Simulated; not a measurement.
**Stationary points along a deformation path in KIO3**

Theory: DFT PBE, scalar-relativistic, plane waves, PAW. Settings: plane waves to 420 eV, k-mesh 6×6×6 (Γ-centred), Gaussian smearing 0.05 eV. No spin polarisation. Energies are free energies at this smearing, counted from the undisturbed cell; pressure is positive in compression.

The starting cell (as given, not relaxed at this level; it stands at 0.3 GPa, and it needn't be the usual structure):

```
K I O
1.0
     3.15510    1.82160    2.67900
    -3.15510    1.82160    2.67900
     0.00000   -3.64319    2.67900
K I O
1 1 3
Cartesian
  0.0000 0.0000 4.0650
  0.0000 0.0000 0.0381
  1.7814 0.9485 1.8557
  -0.0693 -2.0170 1.8557
  -1.7121 1.0685 1.8557
```

At fixed volume and fractional coordinates, lengths along (0.000, 0.000, 1.000) are scaled against those across it; ρ is that ratio over its starting value. V = 18.476 Å³/atom. Δσ is the stress along the axis less the mean stress across it (compression positive).

| ρ | ΔE (meV/atom) | Δσ (GPa) | space group |
| --- | --- | --- | --- |
| 0.850 | 62.0 | 9.89 | R3 |
| 0.920 | 16.7 | 5.04 | R3 |
| 1.000 | 0.0 | 0.20 | R3 |
| 1.100 | 18.2 | -5.15 | R3 |
| 1.200 | 68.8 | -9.98 | R3 |

Problem. How does the stress give the slope of the energy, and where is the energy stationary?

Solution. Along the path d ln(length) is 2/3 d ln ρ on the axis and −1/3 d ln ρ across it, so dE/d ln ρ = −(2/3) V Δσ: the energy falls with ρ where Δσ is positive. Δσ vanishes or changes sign between ρ = 1.000 and 1.100, a minimum (near 1.00 by linear interpolation). Pairs of stationary points between two samples would go unseen, and could change a minimum read from distant neighbours into a maximum.

Problem. Integrate that slope from ρ = 1 to 0.850 by the trapezoid rule.

Solution. With V/N in Å³ and 1 eV/Å³ = 160.2 GPa the slopes at ρ = 1.000, 0.920, 0.850 are -15, -387, -761 meV/atom per unit of ln ρ. The steps add 16.8 + 45.4 = 62.2 meV/atom, against 62.0 from the energies; the trapezoid rule misses the curvature of the slope within each step.

Forces appear on the atoms along this scan, and letting them relax would lower the energy and soften the response.

Timing: 5 of the runs behind this (PBE single point; inputs of 5 atoms) needed 11 s of wall time each, on one thread (processor not recorded). Launch command: `dft run input.yaml --threads 1 --pin off --max-ram 1228MiB --backend cpu --events-out ev --progress --plain --runs-dir out`. The program was a development build.
